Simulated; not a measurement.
Rough cost of magnetic runs on GdS (Fm-3m), 1 thread of Arm Neoverse V1, on a shared host.

```xyz
2
Lattice="0.0000 2.7956 2.7956 2.7956 0.0000 2.7956 2.7956 2.7956 0.0000" Properties=species:S:1:pos:R:3 pbc="T T T"
Gd    0.0000    0.0000    0.0000
S     2.7956    2.7956    2.7956
```

```csv
run,"functional, mesh",k points solved,bands,iterations,wall time (s),peak memory (GiB)
PAW: U = 8 eV on Gd f,"LDA, 12×12×12",72,20,11,14,0.46
PAW: no U,"LDA, 12×12×12",72,20,11,15,0.43
LAPW: U = 3 eV on Gd f,"LDA, 12×12×12",72,33,9,49,0.58
PAW: U = 6 eV on Gd f,"LDA, 12×12×12",72,20,10,15,0.45
"PAW: U = 6.6, J = 0.6 eV on Gd f","LDA, 12×12×12",72,20,19,27,0.46
LAPW: U = 6 eV on Gd f,"LDA, 12×12×12",72,33,10,51,0.58
LAPW: U = 8 eV on Gd f,"LDA, 12×12×12",72,33,10,50,0.58
PAW: U = 3 eV on Gd f,"LDA, 12×12×12",72,20,10,18,0.46
LAPW: no U,"LDA, 12×12×12",72,33,12,53,0.56
```

**Question.** Roughly how much dearer is an iteration by LAPW than by PAW among the runs with the first row's mesh and spin treatment (collinear)?

**Answer.** About 4 times (medians of wall time over iterations; times from a shared host are rough).

Runs with the default search for lower states can spend part of their time in further cycles.
